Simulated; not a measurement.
# BaFeO3 (Pm-3m): further runs, part 2 of 2

The steps go on from the part before.

## (3) Single point, PBEsol, collinear spin, ferromagnetic start

File input.yaml:

```yaml
crystal:
  lattice:
    - [4.02, 0.0, 0.0]
    - [0.0, 4.02, 0.0]
    - [0.0, 0.0, 4.02]
  atoms:
    - { symbol: Ba, position: [0.0, 0.0, 0.0] }
    - { symbol: Fe, position: [0.5, 0.5, 0.5], spin: 2.2 }
    - { symbol: O, position: [0.5, 0.0, 0.5] }
    - { symbol: O, position: [0.0, 0.5, 0.5] }
    - { symbol: O, position: [0.5, 0.5, 0.0] }
hamiltonian:
  xc: pbesol
  pseudopotentials: { kind: paw }
magnetization:
  spin_polarized: true
  initial_magnetization: 2.2
  spin_locking: { lock_magnetization: hard }
kpoints:
  mp_grid: { grid: [6, 6, 6] }
scf:
  occupations: { method: fermi_dirac, width: 0.05 }
  lower_state_search: "off"
output:
  forces: true
  stress: true
  eigenvalues: true
```

Potentials or basis: built-in PAW.

Command:

```sh
dft run input.yaml --threads 2 --pin off --max-ram 5632MiB --backend cpu --events-out ev --progress --plain --runs-dir out
```

The program printed:

```text
Warning: output.stress: scf.convergence.dr2_threshold = 1e-7 eV (the SCF's general default) is looser than the 5e-10 eV advised for a printed stress (1e-10 eV for each atom of the cell: 5). What an SCF threshold leaves in a stress goes as its square root, and in the free energy as the threshold itself, and one threshold admits the most on a small cell: of the crystals measured, under no hybrid functional and no lock of the moments, on runs that ended without the residual-converged pass, on stresses that held no estimate of that error, the worst erred by over 100 MPa in a component at 1e-7 eV an atom and by under 5 at 1e-10. Set scf.convergence.dr2_threshold to 5e-10 eV or tighter. The threshold is an SCF's pass mark: one that does not reach it within its budget of iterations ends unconverged, or closes short of it on a stop that the run arms, and scf.convergence.dr2_threshold's page says what that costs each kind of run
Warning: RAYON_NUM_THREADS=2 ignored (pool sized by the plan → 2); use --threads N
Engine: dft, x86_64-unknown-linux-gnu
Pseudopotentials: kind: paw
Pseudopotential: Ba, paw, valence charge 10, recommended cutoff 420 eV (normal), Ba.paw
Pseudopotential: Fe, paw, valence charge 16, recommended cutoff 420 eV (normal), Fe.paw
Pseudopotential: O, paw, valence charge 6, recommended cutoff 420 eV (normal), O.paw
Functional definition: PBEsol
  exchange = pbesol_x
  correlation = pbesol_c
Crystal: 5 atoms, lattice volume = 64.965 Å³
Basis set: ecut = 420 eV, 1309 PW (Γ), exchange–correlation on 54×54×54 points (8 copies of the dense FFT grid, shifted against one another)
Bands: 29, of which v1, the nominal top of the filled ones, is band 22 counted from 1 (21 counted from 0)
Symmetry: 48 space group operations
Space group: Pm-3m (ITA 221), of the structure as read, at distance tolerance 4.0e-5 Å
Magnetic group: BNS 221.92 (UNI 1594), of the structure as read, at distance tolerance 4.0e-5 Å
k-points: 20 of 216
Non-local potential: Ba, projectors of the file, l = 0: 3, l = 1: 2, l = 2: 2, l = 3: 2
Non-local potential: Fe, projectors of the file, l = 0: 3, l = 1: 2, l = 2: 3, l = 3: 1
Non-local potential: O, projectors of the file, l = 0: 2, l = 1: 2, l = 2: 1
PAW form: soft (Blöchl's): semilocal exchange-correlation on the pseudo side does not see the compensation charge
PAW frozen core: Ba, regenerated for the run's functional, and the local potential with it (the file was generated under x = pbe(κ = 0.804, μ = 0.2195149727645171), c = pbe(β = 0.06672455060314922))
PAW frozen core: Fe, regenerated for the run's functional, and the local potential with it (the file was generated under x = pbe(κ = 0.804, μ = 0.2195149727645171), c = pbe(β = 0.06672455060314922))
PAW frozen core: O, regenerated for the run's functional, and the local potential with it (the file was generated under x = pbe(κ = 0.804, μ = 0.2195149727645171), c = pbe(β = 0.06672455060314922))
PAW one-centre angular grid: Ba, 194 points (default); XC on 64 Gauss nodes
PAW one-centre angular grid: Fe, 590 points (default); XC on 64 Gauss nodes
PAW one-centre angular grid: O, 110 points (default); XC on 64 Gauss nodes
Initial density: superposition of atomic densities (chi_scale 0.1, normalization cell, long waves kept (reshape's long-wave potential 0.00 eV rms))
Starting moments: Σ|m| = 2.2 μB on 1 of 5 sites
Initial wavefunctions: pseudopotential atomic-orbital guess
Functional: x = pbesol(κ = 0.804, μ = 0.12345679012345678), c = pbesol(β = 0.046)
SCF iter   1: F=—  HF=-11997.237257 eV  |F-HF|=—  |Δ(HF+E_count)|=         —  Δρ=7.46e-2 (↑7.46e-2 ↓7.30e-2)  dr2=1.25e1  dr2_m=5.76e-2  M=2.200 μB ∫|m|=2.356 μB  β_m=0.30  ethr=3.10e-3  ⟨swp⟩=9.9  Hψ=6370  notcnv=0
preconditioner: auto → Kerker (q_TF=auto, 2.557 Å⁻¹)  [metal: Δε(μ)=0.041 eV  Ē_g=12.167 eV  σ=0.050 eV  W_gap=0.20  n_scr=18 (ndim 8)  ℏωp=27.6 eV  f_vac=0.000  D(μ)=4.76/eV (n_scr^D=56)]
spin=Collinear: Kerker preconditioning applied to the charge; magnetization (m = ρ↑ − ρ↓) channel mixes plain (no charge-response kernel on spin).
SCF iter   2: F=—  HF=-11996.690299 eV  |F-HF|=—  |Δ(HF+E_count)|=   5.47e-1  Δρ=6.09e-2 (↑6.09e-2 ↓5.91e-2)  dr2=8.42e0  dr2_m=6.14e-2  M=2.200 μB ∫|m|=2.355 μB  β_m=0.25  ethr=3.10e-3  ⟨swp⟩=3.0  Hψ=2908  notcnv=0  defer=31
SCF iter   3: F=—  HF=-11995.985316 eV  |F-HF|=—  |Δ(HF+E_count)|=   7.05e-1  Δρ=2.63e-2 (↑2.58e-2 ↓2.63e-2)  dr2=1.73e0  dr2_m=3.69e-2  M=2.200 μB ∫|m|=2.393 μB  β_m=0.31  ethr=3.10e-3  ⟨swp⟩=3.0  Hψ=2315  notcnv=0  defer=32
SCF iter   4: F=—  HF=-11995.855192 eV  |F-HF|=—  |Δ(HF+E_count)|=   1.30e-1  Δρ=1.92e-2 (↑1.92e-2 ↓1.44e-2)  dr2=7.69e-1  dr2_m=1.49e-2  M=2.200 μB ∫|m|=2.436 μB  β_m=0.60  ethr=3.10e-3  ⟨swp⟩=2.8  Hψ=1646  notcnv=0  defer=31
SCF iter   5: F=—  HF=-11995.680584 eV  |F-HF|=—  |Δ(HF+E_count)|=   1.75e-1  Δρ=9.02e-3 (↑9.02e-3 ↓5.26e-3)  dr2=1.66e-1  dr2_m=2.77e-3  M=2.200 μB ∫|m|=2.471 μB  β_m=0.74  ethr=1.75e-3  ⟨swp⟩=3.8  Hψ=2220  notcnv=0  defer=31
SCF iter   6: F=—  HF=-11995.663818 eV  |F-HF|=—  |Δ(HF+E_count)|=   1.68e-2  Δρ=8.01e-3 (↑5.94e-3 ↓8.01e-3)  dr2=1.15e-1  dr2_m=7.61e-4  M=2.200 μB ∫|m|=2.470 μB  β_m=0.87  ethr=3.78e-4  ⟨swp⟩=3.5  Hψ=2106  notcnv=0  defer=29
SCF iter   7: F=—  HF=-11995.654907 eV  |F-HF|=—  |Δ(HF+E_count)|=   8.91e-3  Δρ=3.06e-3 (↑1.78e-3 ↓3.06e-3)  dr2=1.43e-2  dr2_m=2.95e-4  M=2.200 μB ∫|m|=2.456 μB  β_m=0.85  ethr=2.62e-4  ⟨swp⟩=2.1  Hψ=1459  notcnv=0  defer=28
SCF iter   8: F=—  HF=-11995.653868 eV  |F-HF|=—  |Δ(HF+E_count)|=   1.04e-3  Δρ=1.09e-3 (↑4.04e-4 ↓1.09e-3)  dr2=1.35e-3  dr2_m=8.69e-5  M=2.200 μB ∫|m|=2.448 μB  β_m=0.93  ethr=3.26e-5  ⟨swp⟩=1.9  Hψ=1439  notcnv=0  defer=28
SCF iter   9: F=—  HF=-11995.653827 eV  |F-HF|=—  |Δ(HF+E_count)|=   4.03e-5  Δρ=2.73e-4 (↑1.11e-4 ↓2.73e-4)  dr2=8.01e-5  dr2_m=7.08e-6  M=2.200 μB ∫|m|=2.443 μB  β_m=0.96  ethr=3.06e-6  ⟨swp⟩=1.6  Hψ=1334  notcnv=0  defer=28
SCF iter  10: F=—  HF=-11995.653825 eV  |F-HF|=—  |Δ(HF+E_count)|=   2.26e-6  Δρ=1.48e-4 (↑1.19e-4 ↓1.48e-4)  dr2=4.43e-5  dr2_m=3.87e-7  M=2.200 μB ∫|m|=2.441 μB  β_m=0.98  ethr=1.82e-7  ⟨swp⟩=1.9  Hψ=1392  notcnv=0  defer=28
SCF iter  11: F=—  HF=-11995.653822 eV  |F-HF|=—  |Δ(HF+E_count)|=   3.22e-6  Δρ=1.89e-5 (↑1.89e-5 ↓1.70e-5)  dr2=7.33e-7  dr2_m=1.35e-8  M=2.200 μB ∫|m|=2.441 μB  β_m=0.98  ethr=1.01e-7  ⟨swp⟩=1.2  Hψ=1158  notcnv=0  defer=28
SCF iter  12: F=-11995.653822 eV  HF=-11995.653822 eV  |F-HF|=1.07e-8  |Δ(HF+E_count)|=   8.11e-8  Δρ=3.86e-6 (↑2.56e-6 ↓3.86e-6)  dr2=2.36e-8  dr2_m=6.51e-10  M=2.200 μB ∫|m|=2.441 μB  ethr=2.27e-10  ⟨swp⟩=10.8  Hψ=6442  notcnv=0
SCF 1 converged in 12 iterations: F = -11995.653822 eV  dr2 = 2.36e-8
SCF converged after 12 iterations
Stability checked in part: among states of this total moment the steps that led to this state did not find it unstable. No probe was made; neither looks for a lower state of another moment (fixed_total_moment; see scf.lower_state_search)
Magnetization: 2.2000 μB (23.1000 up, 20.9000 down)
Absolute magnetization: 2.4556 μB (∫|ρ↑−ρ↓|, with the PAW one-centre terms)
Spin contamination: 0.1173 ħ² per cell (⟨S²⟩ above its minimum at these occupations)
Per-site moments (μB) at R_I (Å): [(0.003246913250031563, 1.1725598199025924), (1.9587852582646246, 0.8291249999999999), (0.02266336159541538, 0.8291249999999999), (0.022663361595415696, 0.8291249999999999), (0.02266336159541533, 0.8291249999999999)]
Free energy (F): -11995.653822 eV
Harris-Foulkes:  -11995.653822 eV  (|F-HF|=1.07e-8)
Internal energy: -11995.615250 eV  (E = F + TS)
E sigma→0 (E₀):  -11995.634536 eV
Entropy (-TS):   -0.038572 eV (-7.714 meV/atom)
Fermi energy:    10.020983 (↑ 9.509134, ↓ 10.532832) eV
--- Per-component energies (eV) ---
  E_band       = -326.676458
  E_kinetic    = 1028.332799
  E_local      = -4223.771529  (includes V_loc(G=0)·N_el)
  E_nonlocal   = 421.771298
  E_hartree    = 1721.486015
  E_xc         = -500.018827
  E_vxc        = -564.193106  (∫ρ·V_xc dr)
  E_paw        = -6926.486142  (= ΣΔE_a)
  E_vpaw       = -431.798139  (= ΣTr[D̂ρ^β])
  E_aug_tail   = 0.007653  (compensation charges beyond the density's cutoff)
  E_ewald      = -3517.373015
  E_core_change = 0.436499  (= ΣΔE_core)
  E_smearing   = -0.038572  (= −TS)
  E_closure    = 0.000000  (closes the sum)
  Σ components = -11995.653822   (vs F -11995.653822, Δ=0.00e0)
--- Forces (eV/Å), atoms counted from 1 ---
  atom   1  Ba    -0.00000000     0.00000000     0.00000000
  atom   2  Fe     0.00000000    -0.00000000    -0.00000000
  atom   3  O     -0.00000000    -0.00000000    -0.00000000
  atom   4  O      0.00000000     0.00000000    -0.00000000
  atom   5  O     -0.00000000    -0.00000000     0.00000000
  max |Σ_I F_I| component: 1.09e-28 eV/Å
--- Stress (GPa, compression-positive) ---
      -16.151512       0.000000       0.000000
        0.000000     -16.151512       0.000000
        0.000000       0.000000     -16.151512
  P = ⅓ Tr σ = -16.1515 GPa (-161.515 kbar)
--- Band table (eV; the first three rows and the last of 40) ---
  k-point 0 ↑: bands = ["-78.7721", "-44.8965", "-44.8965", "-44.8965", "-15.0018", "-7.5957", "-6.5818", "-6.5818", "-0.1941", "-0.1941", "-0.1941", "6.3940", "6.3940", "6.3940", "7.4341", "7.4341", "7.4341", "8.3329", "8.3329", "8.3329", "8.4656", "8.4656", "9.2403", "9.2403", "9.2403", "14.7103", "14.7103", "16.0871", "17.7722"]
  k-point 1 ↑: bands = ["-78.7721", "-44.8967", "-44.8964", "-44.8964", "-14.9740", "-7.6013", "-6.6378", "-6.5741", "-0.1456", "-0.1456", "-0.0893", "5.7780", "6.3355", "6.3355", "7.1312", "7.1312", "7.4395", "8.1340", "8.2453", "8.4669", "8.5242", "8.5242", "9.2515", "9.2515", "9.6762", "15.1609", "15.2098", "16.7260", "17.8214"]
  k-point 2 ↑: bands = ["-78.7721", "-44.8972", "-44.8964", "-44.8964", "-14.9172", "-7.6523", "-6.6988", "-6.5586", "-0.0440", "-0.0440", "0.1128", "4.9150", "6.1783", "6.1783", "6.7544", "6.7544", "7.4503", "7.7201", "7.7847", "8.4678", "8.5908", "8.5908", "9.4204", "9.4204", "10.3215", "16.1011", "16.3768", "17.9310", "18.3160"]
  k-point 19 ↓: bands = ["-76.3529", "-42.5365", "-42.5365", "-42.5365", "-14.7376", "-6.7189", "-6.7189", "-6.7189", "-0.8401", "-0.8401", "-0.8401", "3.8258", "5.5063", "5.5063", "7.1207", "7.1207", "7.1207", "9.5007", "9.5007", "9.5007", "11.2789", "11.2789", "11.2789", "13.6616", "13.6616", "16.2826", "16.2826", "16.2826", "20.0165"]
```

Run time: 1.1 s. Hardware: 2 threads of AMD EPYC 9R45 (Zen 5), shared host; peak memory 0.44 GiB.

Results:

| Quantity | Value |
| --- | --- |
| Free energy | -11995.6538 eV |
| Pressure | -16.2 GPa |
| Net moment | 2.20 μB per cell |
| Absolute moment | 2.46 μB per cell |
| Site moments | Ba +0.00; Fe +1.96; O +0.02 μB |

Caveat: the pressure holds a Pulay correction of +0.6 GPa for the finite cutoff; the total moment is fixed, so each spin has its own Fermi level; a cell with one magnetic atom can't hold antiferromagnetic order, which such compounds often take; the PAW data sets come from PBE, with cores solved anew for the run's functional, which leaves a small shift of forces and pressure; the thresholds are loose for stress. The run has no spin-orbit coupling, so splittings on Ba are missing.

## (4) Single point, PBEsol, collinear spin, ferromagnetic start

input.yaml, as its differences from that of step 3:

```diff
@@ -7,3 +7,3 @@
     - { symbol: Ba, position: [0.0, 0.0, 0.0] }
-    - { symbol: Fe, position: [0.5, 0.5, 0.5], spin: 2.2 }
+    - { symbol: Fe, position: [0.5, 0.5, 0.5], spin: 3.0 }
     - { symbol: O, position: [0.5, 0.0, 0.5] }
@@ -16,3 +16,3 @@
   spin_polarized: true
-  initial_magnetization: 2.2
+  initial_magnetization: 3.0
   spin_locking: { lock_magnetization: hard }
@@ -27 +27,5 @@
   eigenvalues: true
+  write_density: true
+  write_potential: true
+  elf: true
+  volumetric_format: npy
```

Potentials or basis: built-in PAW.

Command:

```sh
dft run input.yaml --threads 2 --pin off --max-ram 5632MiB --backend cpu --events-out ev --progress --plain --runs-dir out
```

The program printed:

```text
Warning: output.stress: scf.convergence.dr2_threshold = 1e-7 eV (the SCF's general default) is looser than the 5e-10 eV advised for a printed stress (1e-10 eV for each atom of the cell: 5). What an SCF threshold leaves in a stress goes as its square root, and in the free energy as the threshold itself, and one threshold admits the most on a small cell: of the crystals measured, under no hybrid functional and no lock of the moments, on runs that ended without the residual-converged pass, on stresses that held no estimate of that error, the worst erred by over 100 MPa in a component at 1e-7 eV an atom and by under 5 at 1e-10. Set scf.convergence.dr2_threshold to 5e-10 eV or tighter. The threshold is an SCF's pass mark: one that does not reach it within its budget of iterations ends unconverged, or closes short of it on a stop that the run arms, and scf.convergence.dr2_threshold's page says what that costs each kind of run
Warning: RAYON_NUM_THREADS=2 ignored (pool sized by the plan → 2); use --threads N
[... 87 lines left out ...]
  k-point 1 ↑: bands = ["-79.3683", "-45.4807", "-45.4805", "-45.4805", "-14.9099", "-7.6305", "-6.6709", "-6.6091", "-0.0909", "-0.0909", "-0.0357", "5.6351", "6.2911", "6.2911", "6.7162", "6.7162", "6.9220", "7.9506", "8.0505", "8.1141", "8.4328", "8.4328", "9.1960", "9.1960", "9.4326", "15.1970", "15.2491", "16.6662", "17.8448"]
  k-point 2 ↑: bands = ["-79.3683", "-45.4812", "-45.4804", "-45.4804", "-14.8523", "-7.6812", "-6.7278", "-6.5938", "0.0117", "0.0117", "0.1658", "4.7110", "6.1366", "6.1366", "6.4008", "6.4008", "6.9313", "7.6720", "7.7664", "7.9539", "8.5351", "8.5351", "9.2567", "9.2567", "9.9819", "16.1324", "16.4144", "17.9656", "18.2532"]
  k-point 19 ↓: bands = ["-76.2772", "-42.4647", "-42.4647", "-42.4647", "-14.6627", "-6.6372", "-6.6372", "-6.6372", "-0.7734", "-0.7734", "-0.7734", "3.8148", "5.5166", "5.5166", "7.2033", "7.2033", "7.2033", "9.6264", "9.6264", "9.6264", "11.3749", "11.3749", "11.3749", "13.7195", "13.7195", "16.3217", "16.3217", "16.3217", "20.0781"]
```

rho_z.tsv:

```text
# z_ang	rho[e/angstrom^3]	rho_spin[e/angstrom^3]
# format = dft-planar-average/11
# lattice	4.020000000	0.000000000	0.000000000
# lattice	0.000000000	4.020000000	0.000000000
# lattice	0.000000000	0.000000000	4.020000000
# sites	5
# site	56	0.000000000	0.000000000	0.000000000
# site	26	2.010000000	2.010000000	2.010000000
# site	8	2.010000000	0.000000000	2.010000000
# site	8	0.000000000	2.010000000	2.010000000
# site	8	2.010000000	2.010000000	0.000000000
0.000000	7.450440e-1	1.993070e-2
0.148889	7.053748e-1	1.408629e-2
0.297778	6.091638e-1	4.740016e-3
0.446667	4.953585e-1	9.729633e-5
0.595556	3.890861e-1	-1.273814e-3
0.744444	3.012560e-1	-9.991181e-4
[... 19 lines left out ...]
3.722222	6.091638e-1	4.740016e-3
3.871111	7.053748e-1	1.408629e-2
```

v_z.tsv:

```text
# z_ang	v_es[eV]	v_tot_up[eV]	v_tot_dn[eV]
# format = dft-planar-average/11
# xc	pbesol
# density_cutoff_ev	1680
# datasets	Ba=:simpson_from_first_knot:soft:shift=-1146388	Fe=:simpson_from_first_knot:soft:shift=-844433	O=:simpson_from_first_knot:soft:shift=-234619
# lattice	4.020000000	0.000000000	0.000000000
# lattice	0.000000000	4.020000000	0.000000000
# lattice	0.000000000	0.000000000	4.020000000
# sites	5
# site	56	0.000000000	0.000000000	0.000000000
# site	26	2.010000000	2.010000000	2.010000000
# site	8	2.010000000	0.000000000	2.010000000
# site	8	0.000000000	2.010000000	2.010000000
# site	8	2.010000000	2.010000000	0.000000000
0.000000	5.586289e-1	-1.225479e1	-1.211927e1
0.148889	9.982224e-1	-1.164437e1	-1.151994e1
0.297778	2.281263e0	-9.879489e0	-9.796518e0
0.446667	4.151545e0	-7.293344e0	-7.251513e0
0.595556	6.423045e0	-4.202190e0	-4.210103e0
0.744444	8.428103e0	-1.474960e0	-1.519324e0
[... 19 lines left out ...]
3.722222	2.281263e0	-9.879489e0	-9.796518e0
3.871111	9.982224e-1	-1.164437e1	-1.151994e1
```

Run time: 1.4 s. Hardware: 2 threads of AMD EPYC 9R45 (Zen 5), shared host; peak memory 0.45 GiB.

What came out:

```yaml
Free_energy: -11996.0033 eV
Pressure: -14.9 GPa
Net_moment: 3.00 μB per cell
Absolute_moment: 3.23 μB per cell
Site_moments: Ba +0.01; Fe +2.49; O +0.09 μB
```

Caveat: the pressure holds a Pulay correction of +0.6 GPa for the finite cutoff; the total moment is fixed, so each spin has its own Fermi level; a cell with one magnetic atom can't hold antiferromagnetic order, which such compounds often take; the PAW data sets come from PBE, with cores solved anew for the run's functional, which leaves a small shift of forces and pressure; the thresholds are loose for stress. Spin-orbit coupling is left out, which matters for the levels of Ba.

## (5) Single point, PBEsol, collinear spin, ferromagnetic start

input.yaml, as its differences from that of step 4:

```diff
@@ -7,3 +7,3 @@
     - { symbol: Ba, position: [0.0, 0.0, 0.0] }
-    - { symbol: Fe, position: [0.5, 0.5, 0.5], spin: 3.0 }
+    - { symbol: Fe, position: [0.5, 0.5, 0.5], spin: 3.8 }
     - { symbol: O, position: [0.5, 0.0, 0.5] }
@@ -16,3 +16,3 @@
   spin_polarized: true
-  initial_magnetization: 3.0
+  initial_magnetization: 3.8
   spin_locking: { lock_magnetization: hard }
@@ -27,5 +27 @@
   eigenvalues: true
-  write_density: true
-  write_potential: true
-  elf: true
-  volumetric_format: npy
```

Command:

```sh
dft run input.yaml --threads 2 --pin off --max-ram 5632MiB --backend cpu --events-out ev --progress --plain --runs-dir out
```

Run time: 1.3 s. Hardware: 2 threads of AMD EPYC 9R45 (Zen 5), shared host; peak memory 0.44 GiB.

It converged, with:

```yaml
Free_energy: -11996.1457 eV
Pressure: -12.5 GPa
Net_moment: 3.80 μB per cell
Absolute_moment: 3.86 μB per cell
Site_moments: Ba +0.01; Fe +2.95; O +0.18 μB
```

Caveat: the pressure holds a Pulay correction of +0.6 GPa for the finite cutoff; the total moment is fixed, so each spin has its own Fermi level; a cell with one magnetic atom can't hold antiferromagnetic order, which such compounds often take; the PAW data sets come from PBE, with cores solved anew for the run's functional, which leaves a small shift of forces and pressure; the thresholds are loose for stress. Spin-orbit coupling is left out, which matters for the levels of Ba.

## (6) The runs side by side

| fixed moment (μB) | pressure (GPa) | moment (μB) |
| --- | --- | --- |
| 1.5 | -17.0 | 1.50 |
| 2.2 | -16.2 | 2.20 |
| 3.0 | -14.9 | 3.00 |
| 3.8 | -12.5 | 3.80 |

Alike in all rows: task single point; level PBEsol; potentials or basis built-in PAW; spin collinear, ferromagnetic start; cell as given; k mesh 6 × 6 × 6; cutoff (eV) 420; smearing fermi-dirac 0.05 eV.

Caveats: the total moment is fixed, so each spin has its own Fermi level; a cell with one magnetic atom can't hold antiferromagnetic order, which such compounds often take; the PAW data sets come from PBE, with cores solved anew for the run's functional, which leaves a small shift of forces and pressure; the thresholds are loose for stress.

Total energies depend on the potentials used, so only differences within one code and one set of settings carry meaning.
